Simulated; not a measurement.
CuAu:

```
Au Cu
1.0
     1.44306    0.83315    4.25617
    -1.44306    0.83315    4.25617
     0.00000   -1.66630    4.25617
Au Cu
1 1
Direct
  0.00000 0.00000 0.00000
  0.50000 0.50000 0.50000
```

The cell comes from a database or a generator and needn't be the stable form of this composition.

| Quantity | Value |
| --- | --- |
| Program | unnamed code |
| Task | single point |
| Functional | PBE |
| Potentials or basis | built-in PAW |
| Cutoff | 420 eV (not typed: the program's choice for these potentials) |
| k mesh | 11 × 11 × 11 |
| Occupations | fermi-dirac, width 0.05 eV |
| Spin | no spin polarisation |

On this cell: pressure -0.3 GPa; largest force under 0.003 eV/Å; band gap on the k mesh none (metal or under the smearing width).

The same run follows on a disturbed copy (atoms moved at random, drawn with an rms of 0.05 Å):

```
CELL_PARAMETERS angstrom
1.44306 0.83315 4.25617
-1.44306 0.83315 4.25617
0.00000 -1.66630 4.25617
ATOMIC_POSITIONS crystal
Au 0.99828 0.01213 0.98768
Cu 0.50074 0.50143 0.49993
```

Task: What changes?

Result: The energy (extrapolated to zero smearing) moves by +1.1 meV/atom; pressure -0.3 GPa; largest force 0.139 eV/Å; band gap on the k mesh none (metal or under the smearing width).

Forces in eV/Å, atoms in the order of the input:
```
Au   0.037 -0.053  0.124
Cu  -0.037  0.053 -0.124
```

Stress tensor (GPa, compression positive):
```
-0.87 -0.01  0.05
-0.01 -0.93 -0.02
 0.05 -0.02  0.92
```

Timing: of two timed runs behind this (PBE single point; inputs of 2 atoms), the shorter took 2.7 s of wall time and the longer 30 s, on 2 threads of Intel Xeon at 2.7 GHz. Launch command: `dft run input.yaml --threads 2 --pin off --max-ram 5120MiB --backend cpu --events-out ev --progress --plain --runs-dir out`. The hosts were shared, and the program was a development build.
